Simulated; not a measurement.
## Varying the input for Fe4C

All trials start from this input:

```yaml
crystal:
  lattice:
    - [3.841547, 0.0, 0.0]
    - [0.0, 3.841547, 0.0]
    - [0.0, 0.0, 3.841547]
  atoms:
    - { symbol: Fe, position: [0.269231, 0.269231, 0.269231], spin: 4.0 }
    - { symbol: Fe, position: [0.730769, 0.269231, 0.730769], spin: 4.0 }
    - { symbol: Fe, position: [0.730769, 0.730769, 0.269231], spin: 4.0 }
    - { symbol: Fe, position: [0.269231, 0.730769, 0.730769], spin: 4.0 }
    - { symbol: C, position: [0.0, 0.0, 0.0] }
basis:
  ecutwfc: 420
kpoints:
  mp_grid: { grid: [4, 4, 4] }
hamiltonian:
  xc: pbe
scf:
  occupations: { method: gaussian, width: 0.1 }
  lower_state_search: "off"
output:
  forces: true
  stress: true
  eigenvalues: true
  populations: true
magnetization:
  spin_polarized: true
```

Command:

```bash
dft run input.yaml --threads 1 --pin off --max-ram 1331MiB --backend cpu --events-out ev --progress --plain --runs-dir out
```

The run converges in 10 SCF iterations on 10 irreducible k-points: pressure -0.51 GPa, largest force 0.205 eV/Å, no gap, cell moment 8.46 μB.

These settings were drawn at random to show what each does; none of the numbers is a converged property of the crystal. Each trial's input is given as a difference from the reference's; energies are extrapolated to zero smearing where there is one, and pressure is positive in compression.

Trial 1:

```diff
 crystal:
   atoms:
-    - { symbol: Fe, position: [0.269231, 0.269231, 0.269231], spin: 4.0 }
-    - { symbol: Fe, position: [0.730769, 0.269231, 0.730769], spin: 4.0 }
-    - { symbol: Fe, position: [0.730769, 0.730769, 0.269231], spin: 4.0 }
-    - { symbol: Fe, position: [0.269231, 0.730769, 0.730769], spin: 4.0 }
-    - { symbol: C, position: [0.0, 0.0, 0.0] }
+    - { symbol: Fe, position: [0.269231, 0.269231, 0.269231], spin: 2.13 }
+    - { symbol: Fe, position: [0.730769, 0.269231, 0.730769], spin: 2.13 }
+    - { symbol: Fe, position: [0.730769, 0.730769, 0.269231], spin: 2.13 }
+    - { symbol: Fe, position: [0.269231, 0.730769, 0.730769], spin: 2.13 }
+    - { symbol: C, position: [0.0, 0.0, 0.0], spin: -0.14 }
 scf:
-  occupations: { method: gaussian, width: 0.1 }
+  occupations: { method: tetrahedron }
```

The run converges in 13 SCF iterations on 10 irreducible k-points: energy 2.08 meV per atom below the reference, pressure -1.71 GPa, largest force 0.139 eV/Å, no gap, cell moment 8.16 μB. It warns that the printed bands weren't solved further after the SCF; that the state wasn't tested for a lower one; that forces and stress under tetrahedra may miss the energy's slope.

Trial 2:

```diff
 crystal:
   atoms:
-    - { symbol: Fe, position: [0.269231, 0.269231, 0.269231], spin: 4.0 }
-    - { symbol: Fe, position: [0.730769, 0.269231, 0.730769], spin: 4.0 }
-    - { symbol: Fe, position: [0.730769, 0.730769, 0.269231], spin: 4.0 }
-    - { symbol: Fe, position: [0.269231, 0.730769, 0.730769], spin: 4.0 }
-    - { symbol: C, position: [0.0, 0.0, 0.0] }
+    - { symbol: Fe, position: [0.269231, 0.269231, 0.269231], spin: 2.13 }
+    - { symbol: Fe, position: [0.730769, 0.269231, 0.730769], spin: 2.13 }
+    - { symbol: Fe, position: [0.730769, 0.730769, 0.269231], spin: 2.13 }
+    - { symbol: Fe, position: [0.269231, 0.730769, 0.730769], spin: 2.13 }
+    - { symbol: C, position: [0.0, 0.0, 0.0], spin: -0.14 }
-basis:
-  ecutwfc: 420
+basis: {}
 kpoints:
-  mp_grid: { grid: [4, 4, 4] }
+  mp_grid: { grid: [1, 1, 1], shift: [0, 0, 0.5] }
 scf:
-  occupations: { method: gaussian, width: 0.1 }
+  occupations: { method: cold }
+  mixing: { algorithm: anderson, beta: 0.68, ndim: 6 }
+  initial_density: { chi_scale: 0, normalization: atom }
+  max_iter: 81
 output:
+  polarization: {}
```

The program refuses the input:

```text
Error: output.polarization with scf.occupations: <smearing|tetrahedron|explicit> — the Berry phase is that of a manifold of filled bands, the same in number at every k-point — a smearing, tetrahedron or explicit fill defines no such manifold; use scf.occupations.method: fixed on an insulating deck
```

Next try, with these keys changed back:

```diff
 scf:
-  occupations: { method: cold }
+  occupations: { method: gaussian, width: 0.1 }
```

The message stays the same; the change is kept.

Trial 3 (volume scaled):

```diff
 crystal:
   lattice:
-    - [3.841547, 0.0, 0.0]
-    - [0.0, 3.841547, 0.0]
-    - [0.0, 0.0, 3.841547]
+    - [3.6812929155, 0.0, 0.0]
+    - [0.0, 3.6812929155, 0.0]
+    - [0.0, 0.0, 3.6812929155]
   atoms:
-    - { symbol: Fe, position: [0.269231, 0.269231, 0.269231], spin: 4.0 }
-    - { symbol: Fe, position: [0.730769, 0.269231, 0.730769], spin: 4.0 }
-    - { symbol: Fe, position: [0.730769, 0.730769, 0.269231], spin: 4.0 }
-    - { symbol: Fe, position: [0.269231, 0.730769, 0.730769], spin: 4.0 }
-    - { symbol: C, position: [0.0, 0.0, 0.0] }
+    - { symbol: Fe, position: [0.269231, 0.269231, 0.269231], spin: 2.13 }
+    - { symbol: Fe, position: [0.730769, 0.269231, 0.730769], spin: 2.13 }
+    - { symbol: Fe, position: [0.730769, 0.730769, 0.269231], spin: 2.13 }
+    - { symbol: Fe, position: [0.269231, 0.730769, 0.730769], spin: 2.13 }
+    - { symbol: C, position: [0.0, 0.0, 0.0], spin: -0.14 }
 basis:
+  ecutrho_ratio: 3
 kpoints:
-  mp_grid: { grid: [4, 4, 4] }
+  mp_grid: { grid: [1, 1, 1], shift: [0, 0, 0.5] }
 scf:
-  occupations: { method: gaussian, width: 0.1 }
+  occupations: { method: cold, width: 0.02 }
+  max_iter: 80
+  convergence: { dr2_threshold: "1e-11 eV" }
```

The run converges in 16 SCF iterations on 1 irreducible k-point: energy 279 meV per atom below the reference, pressure 20.60 GPa, largest force 1.335 eV/Å, no gap, cell moment 8.00 μB. It warns that the density cutoff lies under the recommended one; that the state wasn't tested for a lower one.

Trial 4:

```diff
 crystal:
   lattice:
-    - [3.841547, 0.0, 0.0]
-    - [0.0, 3.841547, 0.0]
-    - [0.0, 0.0, 3.841547]
+    - [4.3077040171, 0.0, 0.0]
+    - [0.0, 4.3077040171, 0.0]
+    - [0.0, 0.0, 4.3077040171]
   atoms:
-    - { symbol: Fe, position: [0.269231, 0.269231, 0.269231], spin: 4.0 }
-    - { symbol: Fe, position: [0.730769, 0.269231, 0.730769], spin: 4.0 }
-    - { symbol: Fe, position: [0.730769, 0.730769, 0.269231], spin: 4.0 }
-    - { symbol: Fe, position: [0.269231, 0.730769, 0.730769], spin: 4.0 }
+    - { symbol: Fe, position: [0.269231, 0.269231, 0.269231], spin: 0.5 }
+    - { symbol: Fe, position: [0.730769, 0.269231, 0.730769], spin: -0.5 }
+    - { symbol: Fe, position: [0.730769, 0.730769, 0.269231], spin: 0.5 }
+    - { symbol: Fe, position: [0.269231, 0.730769, 0.730769], spin: 0.5 }
 basis:
-  ecutwfc: 420
+  ecutwfc: 280
 kpoints:
-  mp_grid: { grid: [4, 4, 4] }
+  mp_grid: { kspacing: 1.4 }
 scf:
+  n_extra_bands: -2
+  max_iter: 30
+  convergence: { dr2_threshold: "1e-7 eV" }
```

The program refuses the input:

```text
Error: YAML parse error: error: line 21 column 18: invalid u64
```

Next try, with these keys changed back:

```diff
 scf:
-  n_extra_bands: -2
```

The run converges in 25 SCF iterations on 4 irreducible k-points: energy 1.30 eV per atom above the reference, pressure -23.40 GPa, largest force 1.731 eV/Å, no gap, cell moment 5.84 μB. It warns that the cutoff lies under the recommended one, 420 eV for these potentials; that the SCF threshold is loose for the stress.

Trial 5 (volume scaled):

```diff
 crystal:
   lattice:
-    - [3.841547, 0.0, 0.0]
-    - [0.0, 3.841547, 0.0]
-    - [0.0, 0.0, 3.841547]
+    - [4.0363809462, 0.0, 0.0]
+    - [0.0, 4.0363809462, 0.0]
+    - [0.0, 0.0, 4.0363809462]
   atoms:
-    - { symbol: Fe, position: [0.269231, 0.269231, 0.269231], spin: 4.0 }
-    - { symbol: Fe, position: [0.730769, 0.269231, 0.730769], spin: 4.0 }
-    - { symbol: Fe, position: [0.730769, 0.730769, 0.269231], spin: 4.0 }
-    - { symbol: Fe, position: [0.269231, 0.730769, 0.730769], spin: 4.0 }
-    - { symbol: C, position: [0.0, 0.0, 0.0] }
+    - { symbol: Fe, position: [0.269231, 0.269231, 0.269231], spin: 2.13 }
+    - { symbol: Fe, position: [0.730769, 0.269231, 0.730769], spin: 2.13 }
+    - { symbol: Fe, position: [0.730769, 0.730769, 0.269231], spin: 2.13 }
+    - { symbol: Fe, position: [0.269231, 0.730769, 0.730769], spin: 2.13 }
+    - { symbol: C, position: [0.0, 0.0, 0.0], spin: -0.14 }
 kpoints:
-  mp_grid: { grid: [4, 4, 4] }
+  mp_grid: { grid: [2, 1, 3], shift: [0.01, 0.12, 0.39] }
```

The run converges in 19 SCF iterations on 6 irreducible k-points: energy 86.9 meV per atom above the reference, pressure -19.98 GPa, largest force 0.809 eV/Å, no gap, cell moment 9.00 μB. It warns that the mesh lowers the symmetry.

Trial 6:

```diff
 crystal:
   atoms:
-    - { symbol: Fe, position: [0.269231, 0.269231, 0.269231], spin: 4.0 }
-    - { symbol: Fe, position: [0.730769, 0.269231, 0.730769], spin: 4.0 }
-    - { symbol: Fe, position: [0.730769, 0.730769, 0.269231], spin: 4.0 }
-    - { symbol: Fe, position: [0.269231, 0.730769, 0.730769], spin: 4.0 }
-    - { symbol: C, position: [0.0, 0.0, 0.0] }
+    - { symbol: Fe, position: [0.269231, 0.269231, 0.269231], spin: 2.13 }
+    - { symbol: Fe, position: [0.730769, 0.269231, 0.730769], spin: 2.13 }
+    - { symbol: Fe, position: [0.730769, 0.730769, 0.269231], spin: 2.13 }
+    - { symbol: Fe, position: [0.269231, 0.730769, 0.730769], spin: 2.13 }
+    - { symbol: C, position: [0.0, 0.0, 0.0], spin: -0.14 }
 basis:
-  ecutwfc: 420
+  ecutwfc: 500
 kpoints:
-  mp_grid: { grid: [4, 4, 4] }
+  mp_grid: { kspacing: 0.64 }
 hamiltonian:
-  xc: pbe
+  xc: r2scan
```

The run converges in 20 SCF iterations on 4 irreducible k-points: pressure 4.25 GPa, largest force 0.561 eV/Å, no gap, cell moment 10.14 μB. It warns that the state wasn't tested for a lower one.

Trial 7:

```diff
 crystal:
   atoms:
-    - { symbol: Fe, position: [0.269231, 0.269231, 0.269231], spin: 4.0 }
-    - { symbol: Fe, position: [0.730769, 0.269231, 0.730769], spin: 4.0 }
-    - { symbol: Fe, position: [0.730769, 0.730769, 0.269231], spin: 4.0 }
-    - { symbol: Fe, position: [0.269231, 0.730769, 0.730769], spin: 4.0 }
-    - { symbol: C, position: [0.0, 0.0, 0.0] }
+    - { symbol: Fe, position: [0.269231, 0.269231, 0.269231], spin: 2.13 }
+    - { symbol: Fe, position: [0.730769, 0.269231, 0.730769], spin: 2.13 }
+    - { symbol: Fe, position: [0.730769, 0.730769, 0.269231], spin: 2.13 }
+    - { symbol: Fe, position: [0.269231, 0.730769, 0.730769], spin: 2.13 }
+    - { symbol: C, position: [0.0, 0.0, 0.0], spin: -0.14 }
 kpoints:
-  mp_grid: { grid: [4, 4, 4] }
+  mp_grid: { grid: [2, 2, 2] }
 output:
+  dos: { projected: true }
```

The run converges in 20 SCF iterations on 4 irreducible k-points: energy 10.5 meV per atom above the reference, pressure 2.61 GPa, largest force 0.444 eV/Å, no gap, cell moment 9.01 μB.

Trial 8:

```diff
 crystal:
   atoms:
-    - { symbol: Fe, position: [0.269231, 0.269231, 0.269231], spin: 4.0 }
-    - { symbol: Fe, position: [0.730769, 0.269231, 0.730769], spin: 4.0 }
-    - { symbol: Fe, position: [0.730769, 0.730769, 0.269231], spin: 4.0 }
-    - { symbol: Fe, position: [0.269231, 0.730769, 0.730769], spin: 4.0 }
-    - { symbol: C, position: [0.0, 0.0, 0.0] }
+    - { symbol: Fe, position: [0.269231, 0.269231, 0.269231], spin: 2.13 }
+    - { symbol: Fe, position: [0.730769, 0.269231, 0.730769], spin: 2.13 }
+    - { symbol: Fe, position: [0.730769, 0.730769, 0.269231], spin: 2.13 }
+    - { symbol: Fe, position: [0.269231, 0.730769, 0.730769], spin: 2.13 }
+    - { symbol: C, position: [0.0, 0.0, 0.0], spin: -0.14 }
+  symmetry: { time_reversal: false }
 kpoints:
-  mp_grid: { grid: [4, 4, 4] }
+  mp_grid: { grid: [2, 2, 2] }
```

The program refuses the input:

```text
Error: inconsistent input (crystal.symmetry.time_reversal, crystal.symmetry.detect): time_reversal: false is refused where crystal.symmetry.detect is not typed false — with detection left on, false cannot take time reversal from the run: detection, or the section that takes its place, decides whether it is kept …
```

Next try, with these keys changed back:

```diff
 crystal:
-  symmetry: { time_reversal: false }
```

The run converges in 20 SCF iterations on 4 irreducible k-points: energy 10.5 meV per atom above the reference, pressure 2.61 GPa, largest force 0.444 eV/Å, no gap, cell moment 9.01 μB.

Trial 9:

```diff
 crystal:
   atoms:
-    - { symbol: Fe, position: [0.269231, 0.269231, 0.269231], spin: 4.0 }
-    - { symbol: Fe, position: [0.730769, 0.269231, 0.730769], spin: 4.0 }
-    - { symbol: Fe, position: [0.730769, 0.730769, 0.269231], spin: 4.0 }
-    - { symbol: Fe, position: [0.269231, 0.730769, 0.730769], spin: 4.0 }
-    - { symbol: C, position: [0.0, 0.0, 0.0] }
+    - { symbol: Fe, position: [0.269231, 0.269231, 0.269231], spin: 2.13 }
+    - { symbol: Fe, position: [0.730769, 0.269231, 0.730769], spin: 2.13 }
+    - { symbol: Fe, position: [0.730769, 0.730769, 0.269231], spin: 2.13 }
+    - { symbol: Fe, position: [0.269231, 0.730769, 0.730769], spin: 2.13 }
+    - { symbol: C, position: [0.0, 0.0, 0.0], spin: -0.14 }
 kpoints:
-  mp_grid: { grid: [4, 4, 4] }
+  mp_grid: { grid: [2, 4, 2] }
 hamiltonian:
-  xc: pbe
+  xc: lda
```

The run converges in 13 SCF iterations on 9 irreducible k-points: pressure -18.31 GPa, largest force 0.141 eV/Å, no gap, cell moment 7.49 μB. It warns that the mesh lowers the symmetry.